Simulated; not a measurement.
The system is BaH2.

```
Ba H
1.0
     4.46203    0.00000    0.00000
    -2.23101    3.86423    0.00000
     0.00000    0.00000    6.05529
Ba H
2 4
Direct
  0.33333 0.66667 0.25000
  0.66667 0.33333 0.75000
  0.00000 0.00000 0.00000
  0.00000 0.00000 0.50000
  0.66667 0.33333 0.25000
  0.33333 0.66667 0.75000
```

The cell comes from a database or a generator and needn't be the stable form of this composition.

| Property | Result |
| --- | --- |
| Program | unnamed code |
| Task | relaxation of cell and atoms |
| Functional | revPBE |
| Dispersion | D3(BJ) |
| Potentials or basis | built-in PAW |
| Cutoff | 420 eV (not typed: the program's choice for these potentials) |
| k mesh | 7 × 7 × 5 |
| Occupations | fermi-dirac, width 0.05 eV |
| Spin | no spin polarisation |

At the start: volume 17.40 Å³/atom.

Question: Where does the relaxation end?

Answer: It ends after 6 steps and the volume is 16.47 Å³/atom (-5.4 %); space group P6_3/mmc (No. 194, to 0.05 Å).

The path:
```
step  energy change (eV)  largest force (eV/Å)  volume (Å³)
   1              0.0000                0.0000       104.41
   2             -0.0226                0.0000        97.04
   3             -0.0303                0.0000        99.19
   4             -0.0307                0.0000        98.93
   5             -0.0308                0.0000        98.81
   6             -0.0287                0.0000        98.81
```

Final structure:
```xyz
6
Lattice="4.3999 0.0000 0.0000 -2.1999 3.8104 0.0000 0.0000 0.0000 5.8938" Properties=species:S:1:pos:R:3 pbc="T T T"
Ba    0.0000    2.5403    1.4735
Ba    2.1999    1.2701    4.4204
H     0.0000    0.0000    0.0000
H     0.0000    0.0000    2.9469
H     2.1999    1.2701    1.4735
H     0.0000    2.5403    4.4204
```

Caveat: the plane-wave basis is chosen anew once the cell has moved, so the energies of steps on either side of that aren't comparable; the PAW data sets come from PBE, with cores solved anew for the run's functional, which leaves a small shift of forces and pressure.

Timing: the revPBE+D3(BJ) cell relaxation behind this (6 atoms in its input) needed 8 s of wall time on 2 threads of Arm Neoverse V1, with a peak memory of 0.37 GiB. Launch command: `dft run input.yaml --threads 2 --pin off --max-ram 5632MiB --backend cpu --events-out ev --progress --plain --runs-dir out`. The host was shared with other jobs. The program was a development build.
